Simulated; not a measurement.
Rb2Pb2O3 — quadrupolar parameters

The cell is a computed structure from the Materials Project (it need not be an observed phase), atoms as given.

```cif
data_Rb2Pb2O3
_symmetry_space_group_name_H-M 'I2_13'
_symmetry_Int_Tables_number 199
_cell_length_a 8.7642
_cell_length_b 8.7642
_cell_length_c 8.7642
_cell_angle_alpha 90.000
_cell_angle_beta 90.000
_cell_angle_gamma 90.000
loop_
_atom_site_label
_atom_site_type_symbol
_atom_site_symmetry_multiplicity
_atom_site_Wyckoff_symbol
_atom_site_fract_x
_atom_site_fract_y
_atom_site_fract_z
Rb Rb 8 a 0.2342 0.2342 0.2342
Pb Pb 8 a 0.0019 0.0019 0.0019
O O 12 b 0.5000 0.7500 0.4756
```

One atom of each set is listed; the run and its k-mesh use a cell of 14 atoms with edges of 7.59, 7.59, 7.59 Å.

Computed with an electronic-structure code: DFT, PBE, plane waves and PAW, scalar-relativistic, 420 eV cutoff, Γ-centred 4×4×4 k-points, Fermi–Dirac smearing 0.02 eV.

Conventions: |V_zz| ≥ |V_yy| ≥ |V_xx|, η = (V_xx − V_yy)/V_zz, C_Q = eQV_zz/h.

⁸⁷Rb: I = 3/2, Q = 133.5 mb; ¹⁷O: I = 5/2, Q = -25.58 mb. Nuclear quadrupole moments: year-2017 set (Pyykkö).

Task: What field gradients does the calculation give at each kind of site?

Result: 

```json
{"site": "Rb", "atoms": "4", "first shell": "6 O at 2.97–3.06 Å", "V_zz (10²¹ V/m²)": "2.16", "η": "0.00", "C_Q (MHz)": "6.97"}
{"site": "Pb", "atoms": "4", "first shell": "3 O at 2.19 Å", "V_zz (10²¹ V/m²)": "-25.8", "η": "0.00", "C_Q (MHz)": "–"}
{"site": "O", "atoms": "6", "first shell": "2 Pb at 2.19 Å, angle 168°; also 4 Rb at 2.97–3.06 Å", "V_zz (10²¹ V/m²)": "9.63", "η": "0.08", "C_Q (MHz)": "-5.95"}
```

An axis of threefold or higher order runs through Rb and Pb, so V_zz lies along it and η is zero. At O V_zz points along the line of its two bonds (within 1°).

Pb has no stable isotope with a ground-state quadrupole moment in the table, so no C_Q is given.

The largest force is 0.3 eV/Å, so the atoms aren't at the calculated equilibrium and relaxing them would move these values. Spin–orbit coupling is left out, which by the program's warning shifts gradients at and beside Pb by some per cent, and by up to a factor of two.

Hardware: 1 thread of Intel Xeon 6975P-C (Granite Rapids) (x86_64; 48 cores open to the job, memory cap 2.5 GiB, no GPU), a shared host with a load of 0.5 a core. Wall time 15 s, CPU time 15 s, peak memory 0.66 GiB.
